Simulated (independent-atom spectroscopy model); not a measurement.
**Ion backscattering of Bi₂PbSe₄**

Material: Bi₂PbSe₄, density 7.446 g/cm³ (from a DFT-relaxed cell). Simulated ion backscattering from a thin film (Rutherford cross sections with L'Ecuyer screening, mean atomic weights, no energy loss or resonances); ideal resolution, and atoms about as light as the ion give no peak.

Conditions: 1.5 MeV ⁴He ions, scattering angle 160°.

| energy (keV) | assignment | relative intensity | kinematic factor | cross section (b/sr) |
| --- | --- | --- | --- | --- |
| 1232 | Se | 34.0 | 0.8214 | 2.80 |
| 1392 | Pb | 48.8 | 0.9278 | 16.1 |
| 1393 | Bi | 100.0 | 0.9284 | 16.5 |

Task: How do the shares of the listed intensity compare with the atomic fractions?

Result: Bi: 54.7 % of the intensity, 28.6 % of the atoms; Pb: 26.7 % of the intensity, 14.3 % of the atoms; Se: 18.6 % of the intensity, 57.1 % of the atoms. The Rutherford cross section grows roughly as Z².
